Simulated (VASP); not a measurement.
A run of VASP 6.6.1 is set up as follows.

POSCAR

```
InP
1.0
    4.1681106533      0.0000000000      0.0000000000
   -2.0840553266      3.6096897115      0.0000000000
    0.0000000000      0.0000000000      6.8399900700
In P
2 2
Direct
    0.3333333333      0.6666666667      0.0001962500
    0.6666666667      0.3333333333      0.5001962500
    0.3333333333      0.6666666667      0.3748047500
    0.6666666667      0.3333333333      0.8748047500
```

Contents of INCAR.step1:

```
PREC     = Accurate       # precision mode
ENCUT    = 520            # plane-wave cutoff, eV
EDIFF    = 1E-5           # SCF threshold, eV
ISMEAR   = 0              # smearing method
SIGMA    = 0.02           # smearing width, eV
LREAL    = F              # projectors in reciprocal space
LASPH    = T              # aspherical terms in the spheres
NELM     = 60             # most SCF steps
ALGO     = Normal         # electronic algorithm
ISIF     = 2              # what is computed and relaxed
LWAVE    = T              # write WAVECAR
LCHARG   = F              # write CHGCAR
GGA      = PE             # functional
```

Contents of INCAR.step2:

```
PREC     = Accurate       # precision mode
ENCUT    = 520            # plane-wave cutoff, eV
EDIFF    = 1E-7           # SCF threshold, eV
ISMEAR   = 0              # smearing method
SIGMA    = 0.02           # smearing width, eV
LREAL    = F              # projectors in reciprocal space
LASPH    = T              # aspherical terms in the spheres
NELM     = 60             # most SCF steps
ALGO     = Normal         # electronic algorithm
ISIF     = 2              # what is computed and relaxed
LWAVE    = F              # write WAVECAR
LCHARG   = F              # write CHGCAR
METAGGA  = MBJ            # meta-GGA
ISTART   = 1
```

Contents of KPOINTS:

```
Automatic mesh
0
Gamma
  8 8 4
```

File KPOINTS_OPT:

```
path GMKGALHA,LM,KH
15
line-mode
reciprocal
 0.0000000000  0.0000000000  0.0000000000  G
 0.5000000000  0.0000000000  0.0000000000  M

 0.5000000000  0.0000000000  0.0000000000  M
 0.3333333333  0.3333333333  0.0000000000  K

 0.3333333333  0.3333333333  0.0000000000  K
 0.0000000000  0.0000000000  0.0000000000  G

 0.0000000000  0.0000000000  0.0000000000  G
 0.0000000000  0.0000000000  0.5000000000  A

 0.0000000000  0.0000000000  0.5000000000  A
 0.5000000000  0.0000000000  0.5000000000  L

 0.5000000000  0.0000000000  0.5000000000  L
 0.3333333333  0.3333333333  0.5000000000  H

 0.3333333333  0.3333333333  0.5000000000  H
 0.0000000000  0.0000000000  0.5000000000  A

 0.5000000000  0.0000000000  0.5000000000  L
 0.5000000000  0.0000000000  0.0000000000  M

 0.3333333333  0.3333333333  0.0000000000  K
 0.3333333333  0.3333333333  0.5000000000  H
```

Potentials or basis: VASP PAW PBE potentials, release 64 (In_d, P).

Launch:

```bash
$ cat potpaw_PBE.64/In_d/POTCAR potpaw_PBE.64/P/POTCAR > POTCAR
$ cp INCAR.step1 INCAR
$ mpirun -np 1 vasp_std > vasp.out
$ cp INCAR.step2 INCAR
$ mpirun -np 1 vasp_std > vasp.out
```

Question: Predict the band gap along the path.

Answer: 1.61 eV, direct.

Question: Predict the band gap on the k mesh.

Answer: 1.61 eV, direct.

Levels at the corners of the path, in eV from the valence-band top:
```tsv
point	band 16	band 17	band 18	band 19	band 20	band 21
Γ	-0.09	0.00	0.00	1.61	2.01	4.60
M	-2.12	-1.71	-0.91	2.59	3.24	4.26
M	-2.12	-1.71	-0.91	2.59	3.24	4.26
K	-2.29	-2.29	-2.08	3.36	4.84	4.84
K	-2.29	-2.29	-2.08	3.36	4.84	4.84
Γ	-0.09	0.00	0.00	1.61	2.01	4.60
Γ	-0.09	0.00	0.00	1.61	2.01	4.60
A	-0.51	-0.51	-0.51	2.57	2.57	5.16
A	-0.51	-0.51	-0.51	2.57	2.57	5.16
L	-1.63	-1.59	-1.59	2.52	2.52	3.96
L	-1.63	-1.59	-1.59	2.52	2.52	3.96
H	-2.91	-1.33	-1.33	3.23	3.23	5.33
H	-2.91	-1.33	-1.33	3.23	3.23	5.33
A	-0.51	-0.51	-0.51	2.57	2.57	5.16
L	-1.63	-1.59	-1.59	2.52	2.52	3.96
M	-2.12	-1.71	-0.91	2.59	3.24	4.26
K	-2.29	-2.29	-2.08	3.36	4.84	4.84
H	-2.91	-1.33	-1.33	3.23	3.23	5.33
```

Caveat: spin-orbit coupling is left out, which moves the levels of the heavy elements.

The TB-mBJ band structure behind this (4 atoms in its input) took 3.1 min of wall time on one MPI rank of Intel Xeon 6975P-C (Granite Rapids). The host was shared, so the time is rough.
